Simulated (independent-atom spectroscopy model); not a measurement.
Calculated thin-foil intensities (RBEB ionisation, xraylib yields and rates) for an ideal detector. Only a fixed set of main lines is modelled (Kα, Kβ; from Sc Lℓ, Lη, Lα, Lβ1-4,6,15, Lγ1-3; from Gd Mα and Mβ, which are rough), and Siegbahn partners within 80 eV are merged at their weighted mean. Lines under 0.5 % are left out. Conditions: 120 keV beam, spectrum up to 10 keV.

**Question.** Every element of the compound shows at least one peak. Which elements are present, and in what ratio?

| energy (keV) | relative intensity |
| --- | --- |
| 0.525 | 100.0 |
| 1.254 | 24.5 |
| 1.773 | 52.3 |
| 1.834 | 16.5 |
| 3.954 | 2.2 |
| 4.331 | 0.69 |
| 4.465 | 55.8 |
| 4.827 | 24.8 |
| 4.897 | 9.7 |
| 5.157 | 8.8 |
| 5.531 | 4.0 |
| 5.804 | 2.2 |
| 7.387 | 1.3 |
| 8.391 | 27.9 |
| 9.525 | 1.9 |
| 9.672 | 12.3 |
| 9.819 | 2.3 |
| 9.960 | 4.9 |

In this model the signal per atom, relative to the largest, is 0.318 for the peak at 0.525, 0.469 for the peak at 1.254, 1.00 for the peak at 1.773, 0.533 for the peak at 4.465.

**Answer.** Ba₂MgWO₆. Assignments: 0.525 O Kα1,2, 1.254 Mg Kα1,2, 1.773 W Mα1,2, 1.834 W Mβ, 3.954 Ba Lℓ, 4.331 Ba Lη, 4.465 Ba Lα1,2, 4.827 Ba Lβ1, 4.897 Ba Lβ3,4, 5.157 Ba Lβ2,15, 5.531 Ba Lγ1, 5.804 Ba Lγ2,3, 7.387 W Lℓ, 8.391 W Lα1,2, 9.525 W Lβ4, 9.672 W Lβ1, 9.819 W Lβ3, 9.960 W Lβ2,15. Intensity over signal per atom gives O 100.0/0.318 ≈ 310, Mg 24.5/0.469 ≈ 52, W 52.3/1.00 ≈ 52, Ba 55.8/0.533 ≈ 100, in the ratio 6 : 1 : 1 : 2.
